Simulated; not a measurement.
Theory: DFT PBE, scalar-relativistic, plane waves, PAW. Settings: cutoff 420 eV, Γ-centred meshes spaced at most about 0.3 Å⁻¹, and about 0.25 Å⁻¹ or finer for metals (2π included), Gaussian smearing. No spin polarisation in the final relaxations.

These are static total energies at zero pressure. Lower structures may exist.

Task: Which of these relaxed structures of ScTaN₂ is the lowest in energy?
A.

Space group P4/mmm (No. 123). a = 3.143 Å, b = 3.143 Å, c = 4.406 Å, α = 90.00°, β = 90.00°, γ = 90.00°
| atom | site | symmetry | x | y | z |
| --- | --- | --- | --- | --- | --- |
| Sc | 1b | 4/mmm | 0.0000 | 0.0000 | 0.5000 |
| Ta | 1c | 4/mmm | 0.5000 | 0.5000 | 0.0000 |
| N | 1d | 4/mmm | 0.5000 | 0.5000 | 0.5000 |
| N | 1a | 4/mmm | 0.0000 | 0.0000 | 0.0000 |

B.

Space group P6_3/mmc (No. 194). a = 3.072 Å, b = 3.072 Å, c = 10.616 Å, α = 90.00°, β = 90.00°, γ = 120.00°
```json
{"atom": "Sc", "site": "2a", "symmetry": "-3m.", "x": "0.0000", "y": "0.0000", "z": "0.5000"}
{"atom": "Ta", "site": "2c", "symmetry": "-6m2", "x": "0.6667", "y": "0.3333", "z": "0.7500"}
{"atom": "N", "site": "4f", "symmetry": "3m.", "x": "0.6667", "y": "0.3333", "z": "0.1245"}
```

C.

Space group P-3m1 (No. 164). a = 3.076 Å, b = 3.076 Å, c = 5.534 Å, α = 90.00°, β = 90.00°, γ = 120.00°
| atom | site | symmetry | x | y | z |
| --- | --- | --- | --- | --- | --- |
| Sc | 1a | -3m. | 0.0000 | 0.0000 | 0.0000 |
| Ta | 1b | -3m. | 0.0000 | 0.0000 | 0.5000 |
| N | 2d | 3m. | 0.3333 | 0.6667 | 0.7438 |

Result: B. It has space group P6_3/mmc (No. 194); the next, A, with Sc and Ta ordered on rock salt sites, space group P4/mmm (No. 123), lies 163 meV/atom higher. Counting N atoms around Sc and Ta (those within 1.25 times the shortest such distance or 1.15 times the sum of covalent radii), the lowest and the next both have Sc 6, Ta 6.

Spin–orbit coupling, which can matter for Ta, is left out. The P6_3/mmc cell at 10.8 Å³/atom was relaxed from a Materials Project cell. Cells relaxed within their symmetry can be saddle points. Some types were kept out of the candidates beforehand, so the set may lack a known form.

Timing: 3 of the runs behind this (PBE cell relaxation; inputs of 4 to 8 atoms) took 60 to 97 s of wall time each, on one thread of Arm Neoverse V2. Launch command: `dft run input.yaml --threads 1 --pin off --max-ram 2560MiB --backend cpu --events-out ev --progress --plain --runs-dir out`. The hosts were shared with other jobs. The program was a development build.
